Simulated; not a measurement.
**What is wrong with this input? (SnS2)**

The input below was meant for crystalline SnS2, with PBE, plane waves and PAW.

```yaml
crystal:
  lattice:
    - [3.6758468805, 0.0, 0.0]
    - [-1.8379234402, 3.1833767789, 0.0]
    - [0.0, 0.0, 12.33894862]
  atoms:
    - { symbol: Sn, position: [0.3333333333, 0.6666666667, 0.62501007] }
    - { symbol: Sn, position: [0.6666666667, 0.3333333333, 0.12501007] }
    - { symbol: S, position: [0.6666666667, 0.3333333333, 0.74340412] }
    - { symbol: S, position: [0.3333333333, 0.6666666667, 0.24340412] }
    - { symbol: S, position: [0.0, 0.0, 0.00658781] }
    - { symbol: S, position: [0.0, 0.0, 0.50658781] }
basis:
  ecutwfc: 420
kpoints:
  mp_grid: { grid: [12, 12, 4] }
hamiltonian:
  xc: pbe
scf:
  occupations: { method: gaussian, width: 0.02 }
  max_iter: 2
  convergence: { accept_max_iter: true }
  initial_density: { chi_scale: 0, normalization: atom }
output:
  forces: true
  stress: true
  eigenvalues: true
```

Command:

```bash
dft run input.yaml --threads 1 --pin off --max-ram 2560MiB --backend cpu --events-out ev --progress --plain --runs-dir out
```

From the log (HF is the Harris–Foulkes energy, dr2 the density residual in eV):

```text
Warning: output.stress: scf.convergence.accept_max_iter lets an SCF close with its threshold on dr2 unmet. What such a close leaves in the stress no threshold then bounds, and a free energy that looks settled does not show it. To mend it, remove scf.convergence.accept_max_iter
Pseudopotential: Sn, paw, valence charge 14, recommended cutoff 420 eV (normal)
Pseudopotential: S, paw, valence charge 6, recommended cutoff 420 eV (normal)
Crystal: 6 atoms, lattice volume = 144.386 Å³
Basis set: ecut = 420 eV, 2837 PW (Γ), exchange–correlation on 50×50×180 points (8 copies of the dense FFT grid, shifted against one another)
Bands: 32, of which v1, the nominal top of the filled ones, is band 26 counted from 1 (25 counted from 0)
Symmetry: 12 space group operations
Space group: P63mc (ITA 186), of the structure as read, at distance tolerance 5.2e-5 Å
k-points: 57 of 576 (time reversal used)
Initial density: superposition of atomic densities
SCF iter   1: HF=-15659.936303 eV  Δρ=4.14e-2  dr2=3.57e0
SCF iter   2: F=-15658.838388 eV  HF=-15658.966918 eV  Δρ=1.94e-2  dr2=4.29e-1
stopped at the declared iteration budget: scf.max_iter = 2 spent with dr2 = 4.3e-1 eV against the standard gate 1.0e-7 eV (scf.convergence.accept_max_iter; the run is reported unconverged — every observable carries the unconverged density's error)
SCF 1 stopped at its iteration budget after 2 iterations (unconverged): F = -15658.838388 eV  dr2 = 4.29e-1
SCF stopped at the declared iteration budget after 2 iterations (unconverged)
Free energy (F): -15658.838388 eV
E sigma→0 (E₀):  -15658.838388 eV
Fermi energy:    6.155441 eV
--- Forces (eV/Å), atoms counted from 1 ---
  atom   1  Sn     0.00000000     0.00000000    -0.00030487
  atom   2  Sn    -0.00000000    -0.00000000    -0.00030487
  atom   3  S      0.00000000     0.00000000     0.17274293
  atom   4  S     -0.00000000    -0.00000000     0.17274293
  atom   5  S      0.00000000     0.00000000    -0.17331722
  atom   6  S     -0.00000000    -0.00000000    -0.17331722
--- Stress (GPa, compression-positive) ---
        2.257574       0.000000       0.000000
        0.000000       2.257574       0.000000
       -0.000000       0.000000       2.307428
  P = ⅓ Tr σ = 2.2742 GPa (22.742 kbar)
```

**Question.** Why did this happen?

**Answer.** The fault is an unconverged density accepted at the iteration limit. The numbers come from a density that isn't self-consistent. The cure is a higher limit and no acceptance.

Fix (which also takes the starting density of the reference run):

```diff
 scf:
-  max_iter: 2
-  convergence: { accept_max_iter: true }
-  initial_density: { chi_scale: 0, normalization: atom }
```

The mended run converges, with a pressure of 2.19 GPa, a gap on the mesh of 1.43 eV.

The mended run took 51 s on 1 thread of Intel(R) Xeon(R) Processor @ 2.50GHz (Skylake/Cascade Lake), with other jobs on the host, peak memory 0.49 GiB.

This form isn't the usual stable structure of the compound.